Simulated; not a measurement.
The system is TiAu.

```
Au Ti
1.0
     3.32226    0.00000    0.00000
     0.00000    3.32226    0.00000
     0.00000    0.00000    6.10292
Au Ti
2 2
Direct
  0.50000 0.00000 0.63966
  0.00000 0.50000 0.36034
  0.50000 0.00000 0.13550
  0.00000 0.50000 0.86450
```

Measurements of this composition are mostly on another form, of space group No. 51.

Base run:

| Quantity | Value |
| --- | --- |
| Program | unnamed code |
| Functional | PBEsol |
| Potentials or basis | all-electron LAPW, scalar-relativistic |
| Cutoff | 244 eV |
| Density cutoff | 975 eV |
| Basis error allowed | 0.002 eV/atom |
| k mesh | 8 × 8 × 5 |
| Occupations | fermi-dirac, width 0.05 eV |
| Spin | no spin polarisation |

Its results: pressure -3.7 GPa; largest force 0.022 eV/Å.

Question: The run is repeated on the same cell with these changes: functional from PBEsol to r2SCAN. What comes out?

Answer: Pressure -0.1 GPa; largest force 0.028 eV/Å.

Not every run made on this cell is shown here.

Wall times with 4 atoms in the input: PBEsol band structure, 34 s; r2SCAN band structure, 37 s. They ran on 2 threads of AMD EPYC 7R43 (Zen 3). Each time covers all that its run computed. The hosts were shared, and the program was a development build.
